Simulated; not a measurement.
The cell comes from COD entry 9001315, which wasn't checked; take it as a given geometry. The listed cell was then made from it by scaling, straining or moving an atom.

An input for SbAs: DFT, PBE, PAW with the program's default frozen-core files, scalar-relativistic.

```yaml
crystal:
  lattice:
    - [1.9720103474, 1.1385407049, 3.5392155862]
    - [-1.9720103474, 1.1385407049, 3.5392155862]
    - [0.0, -2.2770814098, 3.5392155862]
  atoms:
    - { symbol: Sb, position: [0.5, 0.5, 0.5] }
    - { symbol: As, position: [0.0, 0.0, 0.0] }
kpoints:
  mp_grid: { grid: [10, 10, 10] }
scf:
  occupations: { method: fermi_dirac, width: 0.05 }
hamiltonian:
  xc: pbe
  pseudopotentials: { kind: paw }
output:
  forces: true
  stress: true
  eigenvalues: true
  efg: { contact_densities: true }
```

The results part of the log:

```
SCF 1 converged in 6 iterations: F = -11340.463113 eV  dr2 = 3.70e-8
  greatest PAW one-centre occupation: 0.999 electrons in one spin orbital (limit 2), on the As atom at site 1 (counted from 0), in its partial waves of l = 2
SCF converged after 6 iterations
Free energy (F): -11340.463113 eV
Harris-Foulkes:  -11340.463113 eV  (|F-HF|=1.53e-8)
Internal energy: -11340.455581 eV  (E = F + TS)
E sigma→0 (E₀):  -11340.459347 eV
Entropy (-TS):   -0.007533 eV (-3.766 meV/atom)
Fermi energy:    11.324834 eV
--- Per-component energies (eV) ---
  E_band       = -368.699801
  E_kinetic    = 310.188185
  E_local      = -3102.511735  (includes V_loc(G=0)·N_el)
  E_nonlocal   = -308.681816
  E_hartree    = 1584.744597
  E_xc         = -218.235150
  E_vxc        = -176.247516  (∫ρ·V_xc dr)
  E_paw        = -6409.712050  (= ΣΔE_a)
  E_vpaw       = -260.941022  (= ΣTr[D̂ρ^β])
  E_aug_tail   = 0.000006  (compensation charges beyond the density's cutoff)
  E_ewald      = -3196.247617
  E_smearing   = -0.007533  (= −TS)
  E_closure    = -0.000000  (closes the sum)
  Σ components = -11340.463113   (vs F -11340.463113, Δ=0.00e0)
--- Forces (eV/Å), atoms counted from 1 ---
  atom   1  Sb    -0.00000000     0.00000000    -0.00000000
  atom   2  As    -0.00000000     0.00000000    -0.00000000
  max |Σ_I F_I| component: 1.09e-28 eV/Å
--- Stress (GPa, compression-positive) ---
        4.552714       0.000000      -0.000000
       -0.000000       4.552714      -0.000000
        0.000000      -0.000000       0.549911
  P = ⅓ Tr σ = 3.2184 GPa (32.184 kbar)
--- PAW observables at the nuclei: V_zz in 10²¹ V/m², potentials from the cell's mean, atoms counted from 1 ---
  atom   1  Sb V_zz =    +2.416349   η = 0.0000   by run symmetry: allowed
            electrostatic potential = -8410.333240 V   contact ρ = 1350136.331500 e/Å³
  atom   2  As V_zz =    +4.432736   η = 0.0000   by run symmetry: allowed
            electrostatic potential = -4517.810317 V   contact ρ = 235518.861299 e/Å³
--- Band table (eV; the first three rows and the last of 116) ---
  k-point 0: bands = ["-24.4410", "-24.4382", "-24.4382", "-24.4175", "-24.4175", "-17.9967", "-17.9934", "-17.9934", "-17.9908", "-17.9908", "-2.5642", "6.4907", "8.6661", "9.9273", "9.9273", "15.0682", "15.0682", "15.5111", "15.9812"]
  k-point 1: bands = ["-24.4409", "-24.4381", "-24.4381", "-24.4175", "-24.4173", "-17.9961", "-17.9936", "-17.9928", "-17.9910", "-17.9908", "-2.4361", "5.9557", "8.7943", "9.9194", "10.0581", "14.4912", "14.4950", "14.8955", "16.3365"]
  k-point 2: bands = ["-24.4407", "-24.4380", "-24.4380", "-24.4174", "-24.4169", "-17.9964", "-17.9933", "-17.9926", "-17.9913", "-17.9887", "-2.0550", "4.7742", "8.9686", "9.9261", "10.3553", "13.3062", "13.4223", "13.8888", "16.7250"]
  k-point 115: bands = ["-24.4405", "-24.4370", "-24.4370", "-24.4172", "-24.4172", "-17.9976", "-17.9976", "-17.9940", "-17.9867", "-17.9867", "-0.2803", "0.7490", "10.7288", "10.7288", "11.6245", "11.6245", "11.8702", "12.7921", "20.1221"]
```

The run behind this (2 atoms in its input) needed 11 s of wall time on one thread (processor not recorded). The program was a development build.
